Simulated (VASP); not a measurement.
Crystal: HfSb2.

```xyz
6
Lattice="4.1233 0.0000 0.0000 0.0000 4.1233 0.0000 0.0000 0.0000 8.5337" Properties=species:S:1:pos:R:3 pbc="T T T"
Hf    2.0616    0.0000    2.2641
Hf    0.0000    2.0616    6.2696
Sb    2.0616    2.0616    0.0000
Sb    0.0000    0.0000    0.0000
Sb    2.0616    0.0000    5.2749
Sb    0.0000    2.0616    3.2588
```

The cell comes from a database or a generator and needn't be the stable form of this composition.

```yaml
Program: VASP 6.6.1
Task: relaxation of cell and atoms
Functional: r2SCAN
Dispersion: D3(BJ)
Potentials_or_basis: VASP PAW PBE potentials, release 64 (Hf_pv, Sb)
Cutoff: 600 eV
k_mesh: 7 × 7 × 3
Occupations: gaussian, width 0.05 eV
Spin: no spin polarisation
```

At the start: pressure -1.6 GPa; volume 24.18 Å³/atom.

Question: Where does the relaxation end?

Answer: Over 7 steps the energy falls by 2.3 meV/atom and the volume is 23.76 Å³/atom (-1.7 %); space group P4/nmm (No. 129, to 0.05 Å).

The path:
| step | energy change (eV) | largest force (eV/Å) | pressure (GPa) | volume (Å³) |
| --- | --- | --- | --- | --- |
| 1 | 0.0000 | 0.0691 | -1.62 | 145.08 |
| 2 | 0.0017 | 0.0665 | 1.88 | 140.02 |
| 3 | -0.0130 | 0.0684 | 0.03 | 142.59 |
| 4 | -0.0130 | 0.0685 | 0.00 | 142.64 |
| 5 | -0.0133 | 0.0431 | -0.01 | 142.63 |
| 6 | -0.0135 | 0.0129 | -0.02 | 142.63 |
| 7 | -0.0136 | 0.0085 | 0.03 | 142.57 |

Final structure:
```
Hf Sb
1.0
     4.10006    0.00000    0.00000
     0.00000    4.10006    0.00000
     0.00000    0.00000    8.48115
Hf Sb
2 4
Direct
  0.50000 0.00000 0.26516
  0.00000 0.50000 0.73484
  0.50000 0.50000 0.00000
  0.00000 0.00000 0.00000
  0.50000 0.00000 0.61928
  0.00000 0.50000 0.38072
```

Caveat: the PAW data sets were made with another functional, which shifts forces and pressure a little; pairwise dispersion overbinds metals, which lowers pressure and volume.

The r2SCAN+D3(BJ) cell relaxation behind this (6 atoms in its input) needed 11 min of wall time on one MPI rank of Intel Xeon 6975P-C (Granite Rapids). Launch command: `mpirun -np 1 vasp_std > vasp.out`. The host was shared with other jobs, which can slow a run.
